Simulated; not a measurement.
Input of a run:

The input input.yaml:

```yaml
crystal:
  lattice:
    - [2.67, 0.0, 0.0]
    - [-1.335, 2.3122878281, 0.0]
    - [0.0, 0.0, 4.966]
  atoms:
    - { symbol: Zn, position: [0.6666666667, 0.3333333333, 0.75] }
    - { symbol: Zn, position: [0.3333333333, 0.6666666667, 0.25] }
hamiltonian:
  xc: blyp
  pseudopotentials: { kind: paw }
kpoints:
  mp_grid: { grid: [11, 11, 6] }
scf:
  occupations: { method: fermi_dirac, width: 0.05 }
output:
  forces: true
  stress: true
  eigenvalues: true
relax:
  f_tol: 0.01
  max_steps: 40
  cell: { stress_tol: 0.05 }
```

Potentials or basis: built-in PAW.

Launch:

```console
$ dft run input.yaml --threads 2 --pin off --max-ram 5632MiB --backend cpu --events-out ev --progress --plain --runs-dir out
```

(1) What does it give for the relaxed volume?

(2) Predict the band gap on the k mesh.

Results:

(1) 18.42 Å³/atom.

(2) none (metal or under the smearing width).

Caveat: the volume moved by over 15 %; the PAW data sets come from PBE, with cores solved anew for the run's functional, which leaves a small shift of forces and pressure.

Run time: the BLYP cell relaxation behind this (2 atoms in its input) took 14 s of wall time on 2 threads of Intel Xeon Platinum 8375C (Ice Lake), with a peak memory of 0.41 GiB. The host was shared, and the program was a development build.
